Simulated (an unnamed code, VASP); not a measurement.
SiRu in VASP and in the unnamed code

```
Si Ru
1.0
     2.93597    0.00000    0.00000
     0.00000    2.93597    0.00000
     0.00000    0.00000    2.93597
Si Ru
1 1
Direct
  0.47922 0.50000 0.50000
  0.00577 0.00000 0.00000
```

Change from the starting cell: mode 4 frozen in at -0.061 Å and mode 5 at +0.000 Å (largest displacements).

Alike in both runs: task single point; functional PBE; k mesh 16 × 16 × 16; occupations gaussian, width 0.15 eV; no spin polarisation.

|  | VASP | unnamed code |
| --- | --- | --- |
| version | VASP 6.6.1 | unnamed code |
| potentials or method | VASP PAW PBE potentials, release 64 (Si, Ru_pv) | scalar-relativistic, plane waves, PAW |
| plane-wave cutoff (eV) | 520 | 420 |
| valence electrons in the cell | 18 | 20 |

VASP gave:

```
gap on the k mesh at the Fermi level (eV)       : none
pressure (GPa)                                  : 0.6
largest component of the traceless stress (GPa) : 0.07
rms of the force components (eV/Å)              : 0.188
```

Problem. What did the unnamed code give for the same quantities?

Solution. gap on the k mesh at the Fermi level (eV): none; pressure (GPa): 0.7; largest component of the traceless stress (GPa): 0.07; rms of the force components (eV/Å): 0.185.

Atom by atom the forces differ by 0.003 eV/Å (rms over components). A gap of «none» marks a metal or a gap that the smearing closes. The two sets of potentials don't hold the same shells in valence.

Time and hardware:

- unnamed code: 11 s of wall time on 1 thread of an Arm Neoverse V1, started by `dft run input.yaml --threads 1 --pin off --max-ram 2048MiB --backend cpu --events-out ev --progress --plain --runs-dir out`.

Each run was timed once on a shared host, so it is rough. A run may also have computed things that aren't shown. The unnamed code was a development build.
